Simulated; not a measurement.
This is a band-structure calculation with a PAW code on ZnSnN2 (Pna2_1) from a database structure; the level of theory is PBE. The geometry is the r2SCAN minimum.

The input:
```yaml
crystal:
  lattice:
    - [5.8472825084, 0.0, 0.0]
    - [0.0, 6.7332688202, 0.0]
    - [0.0, 0.0, 5.4732008354]
  atoms:
    - { symbol: Zn, position: [0.5826773045, 0.8750049854, 0.9988348059] }
    - { symbol: Zn, position: [0.4173226955, 0.1249950146, 0.4988348059] }
    - { symbol: Zn, position: [0.9173226955, 0.3750049854, 0.4988348059] }
    - { symbol: Zn, position: [0.0826773045, 0.6249950146, 0.9988348059] }
    - { symbol: Sn, position: [0.588154518, 0.3750909812, 0.9991983549] }
    - { symbol: Sn, position: [0.411845482, 0.6249090188, 0.4991983549] }
    - { symbol: Sn, position: [0.911845482, 0.8750909812, 0.4991983549] }
    - { symbol: Sn, position: [0.088154518, 0.1249090188, 0.9991983549] }
    - { symbol: "N", position: [0.5824244487, 0.3743797041, 0.3782887031] }
    - { symbol: "N", position: [0.4175755513, 0.6256202959, 0.8782887031] }
    - { symbol: "N", position: [0.9175755513, 0.8743797041, 0.8782887031] }
    - { symbol: "N", position: [0.0824244487, 0.1256202959, 0.3782887031] }
    - { symbol: "N", position: [0.5798706858, 0.8757120493, 0.373679146] }
    - { symbol: "N", position: [0.4201293142, 0.1242879507, 0.873679146] }
    - { symbol: "N", position: [0.9201293142, 0.3757120493, 0.873679146] }
    - { symbol: "N", position: [0.0798706858, 0.6242879507, 0.373679146] }
kpoints:
  mp_grid: { grid: [4, 4, 6] }
  band_path:
    path:
      - [[0.0, 0.0, 0.0], [0.5, -1.220239391029e-33, 1.503547840832e-34], [0.5, 0.5, -9.956223562026e-19], [-3.675980150311e-50, 0.5, -9.956223562026e-19], [0.0, 0.0, 0.0], [-2.314332374344e-50, -2.15661246292e-35, 0.5], [0.5, -1.247651207421e-33, 0.5], [0.5, 0.5, 0.5], [-6.398016041538e-50, 0.5, 0.5], [-2.314332374344e-50, -2.15661246292e-35, 0.5]]
      - [[0.5, -1.220239391029e-33, 1.503547840832e-34], [0.5, -1.247651207421e-33, 0.5]]
      - [[-3.675980150311e-50, 0.5, -9.956223562026e-19], [-6.398016041538e-50, 0.5, 0.5]]
      - [[0.5, 0.5, -9.956223562026e-19], [0.5, 0.5, 0.5]]
    npoints: 10
hamiltonian:
  xc: pbe
scf:
  occupations: { method: fermi_dirac, width: 0.02 }
  n_extra_bands: 8
output:
  forces: true
  stress: true
  eigenvalues: true
```

It took 9.5 s on 1 × NVIDIA H100 80GB HBM3 with 2 threads of AMD EPYC 7R13 Processor (Zen 3), on a shared host, load about 1.0 per core; peak host memory 1.2 GiB.

The log, with set-up remarks and timings taken out:
```
scf.n_extra_bands = 8 over 72 filled bands (N_el = 144.0): the run solves 80 bands
Pseudopotential: Zn, paw, valence charge 12, recommended cutoff 420 eV (normal)
Pseudopotential: Sn, paw, valence charge 14, recommended cutoff 420 eV (normal)
Pseudopotential: N, paw, valence charge 5, recommended cutoff 420 eV (normal)
Functional definition: PBE
Crystal: 16 atoms, lattice volume = 215.487 Å³
Basis set: ecut = 420 eV, 4223 PW (Γ)
Symmetry: 4 space group operations
Space group: Pna21 (ITA 33)
k-points: 36 of 96 (time reversal used)
SCF iter   1: HF=-40443.872447 eV  Δρ=1.31e-3  dr2=3.52e-3
preconditioner: auto → Resta (q_TF=auto, 2.551 Å⁻¹)  ε∞=5.8  [insulator: Δε(μ)=0.217 eV  σ=0.020 eV  ℏωp=30.4 eV]
SCF iter   2: HF=-40443.876502 eV  Δρ=7.33e-4  dr2=6.34e-4
SCF iter   3: HF=-40443.877323 eV  Δρ=3.44e-4  dr2=1.84e-4
SCF iter   4: HF=-40443.877079 eV  Δρ=1.24e-4  dr2=2.70e-5
SCF iter   5: HF=-40443.877611 eV  Δρ=4.59e-5  dr2=4.22e-6
SCF iter   6: HF=-40443.877611 eV  Δρ=2.11e-5  dr2=9.88e-7
SCF iter   7: HF=-40443.877611 eV  Δρ=9.63e-6  dr2=1.72e-7
SCF iter   8: HF=-40443.877611 eV  Δρ=2.85e-6  dr2=1.62e-8
SCF 1 converged in 8 iterations: F = -40443.877611 eV  dr2 = 1.62e-8
SCF converged after 8 iterations
Free energy (F): -40443.877611 eV
Internal energy: -40443.877588 eV  (E = F + TS)
E sigma→0 (E₀):  -40443.877600 eV
Entropy (-TS):   -0.000024 eV (-0.001 meV/atom)
Fermi energy:    9.940527 eV
--- Forces (eV/Å), atoms counted from 1 ---
  atom   1  Zn      0.01294    -0.00245    -0.00056
  atom   2  Zn    -0.01294      0.00245    -0.00056
  atom   3  Zn    -0.01294    -0.00245    -0.00056
  atom   4  Zn      0.01294      0.00245    -0.00056
  atom   5  Sn    -0.00672    -0.00167      0.00803
  atom   6  Sn      0.00672      0.00167      0.00803
  atom   7  Sn      0.00672    -0.00167      0.00803
  atom   8  Sn    -0.00672      0.00167      0.00803
  atom   9  N       0.06337    -0.10692      0.08310
  atom  10  N     -0.06337      0.10692      0.08310
  atom  11  N     -0.06337    -0.10692      0.08310
  atom  12  N       0.06337      0.10692      0.08310
  atom  13  N     -0.06437      0.10417    -0.09058
  atom  14  N       0.06437    -0.10417    -0.09058
  atom  15  N       0.06437      0.10417    -0.09058
  atom  16  N     -0.06437    -0.10417    -0.09058
--- Stress (GPa, compression-positive) ---
        4.733159       0.000000       0.000000
        0.000000       4.725141       0.000000
        0.000000       0.000000       4.898883
  P = ⅓ Tr σ = 4.7857 GPa (47.857 kbar)
```

Levels along the path, in eV from the valence top (v1 is the last filled band, c1 the first empty one):
```
point  distance (1/Å)     v3     v2     v1    c1    c2    c3
    Γ            0.00  -0.07  -0.04   0.00  0.23  2.83  3.71
    ·            0.27  -0.71  -0.20  -0.12  1.44  3.36  3.40
    X            0.54  -0.62  -0.38  -0.38  2.57  2.57  3.85
    ·            0.77  -0.69  -0.64  -0.64  2.85  2.85  3.83
    S            1.00  -0.83  -0.82  -0.82  3.14  3.14  3.76
    ·            1.27  -0.65  -0.43  -0.43  2.55  2.55  4.35
    Y            1.54  -0.58  -0.41  -0.41  2.34  2.34  4.64
    ·            1.77  -0.80  -0.17  -0.14  1.27  3.08  3.84
    Γ            2.01  -0.07  -0.04   0.00  0.23  2.83  3.71
    ·            2.29  -0.70  -0.17  -0.14  1.58  2.82  3.15
    Z            2.58  -0.48  -0.45  -0.45  2.57  2.57  3.41
    ·            2.85  -1.03  -0.63  -0.63  3.04  3.04  3.44
    U            3.12  -0.98  -0.98  -0.98  3.20  3.20  3.20
    ·            3.35  -1.24  -1.11  -1.11  3.42  3.42  3.44
    R            3.59  -1.34  -1.15  -1.15  3.70  3.70  3.73
    ·            3.85  -1.13  -0.89  -0.89  3.34  3.34  4.03
    T            4.12  -1.04  -0.89  -0.89  3.33  3.33  4.13
    ·            4.36  -0.86  -0.62  -0.62  2.96  2.96  3.82
    Z            4.59  -0.48  -0.45  -0.45  2.57  2.57  3.41
    X            4.59  -0.62  -0.38  -0.38  2.57  2.57  3.85
    ·            4.82  -0.69  -0.51  -0.51  2.66  2.66  3.47
    ·            5.11  -1.03  -0.90  -0.90  3.07  3.07  3.29
    U            5.16  -0.98  -0.98  -0.98  3.20  3.20  3.20
    Y            5.16  -0.58  -0.41  -0.41  2.34  2.34  4.64
    ·            5.34  -0.62  -0.48  -0.48  2.46  2.46  4.60
    ·            5.62  -0.97  -0.86  -0.86  3.15  3.15  4.27
    T            5.74  -1.04  -0.89  -0.89  3.33  3.33  4.13
    S            5.74  -0.83  -0.82  -0.82  3.14  3.14  3.76
    ·            5.85  -0.86  -0.82  -0.76  3.11  3.15  3.72
    ·            6.14  -1.13  -0.90  -0.80  3.33  3.39  3.64
    R            6.31  -1.34  -1.15  -1.15  3.70  3.70  3.73
```

PBE gives a direct gap of 0.23 eV at Γ. The mean pressure at these positions is +4.79 GPa, compression counted positive. The largest force is 0.15 eV/Å.

No spin polarisation and no zero-point or thermal motion.

Spin-orbit coupling is left out, which matters wherever the heavy atoms make up the band edges.
